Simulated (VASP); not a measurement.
Ti3In:

```
In Ti
1.0
     0.00000    3.32106    3.32106
     3.32106    0.00000    3.32106
     3.32106    3.32106    0.00000
In Ti
1 3
Direct
  0.50000 0.50000 0.50000
  0.25000 0.25000 0.25000
  0.00000 0.00000 0.00000
  0.75000 0.75000 0.75000
```

The cell comes from a database or a generator and needn't be the stable form of this composition.

```yaml
Program: VASP 6.6.1
Task: relaxation of cell and atoms
Functional: LAK
Potentials_or_basis: VASP PAW PBE potentials, release 64 (In_d, Ti_sv)
Cutoff: 600 eV
k_mesh: 7 × 7 × 7
Occupations: methfessel-paxton, width 0.1 eV
Spin: no spin polarisation
```

At the start: pressure 3.4 GPa; volume 18.31 Å³/atom.

Q: How do energy, volume and symmetry change on relaxing?

A: Over 4 steps the energy falls by 4.5 meV/atom and the volume is 18.86 Å³/atom (+3.0 %); space group Fm-3m (No. 225, to 0.05 Å).

Step by step:
```tsv
step	energy change (eV)	largest force (eV/Å)	pressure (GPa)	volume (Å³)
1	0.0000	0.0000	3.37	73.26
2	0.0025	0.0000	-2.72	77.42
3	-0.0182	0.0000	0.41	75.14
4	-0.0180	0.0000	-0.03	75.43
```

Final structure:
```
CELL_PARAMETERS angstrom
0.00000 3.35352 3.35352
3.35352 0.00000 3.35352
3.35352 3.35352 0.00000
ATOMIC_POSITIONS crystal
In 0.50000 0.50000 0.50000
Ti 0.25000 0.25000 0.25000
Ti 0.00000 0.00000 0.00000
Ti 0.75000 0.75000 0.75000
```

Caveat: the PAW data sets were made with another functional, which shifts forces and pressure a little.

Cost: the LAK cell relaxation behind this (4 atoms in its input) took 13 min of wall time on one MPI rank of Intel Xeon Platinum 8559C (Emerald Rapids). Command: `mpirun -np 1 vasp_std > vasp.out`. The host was shared with other jobs.
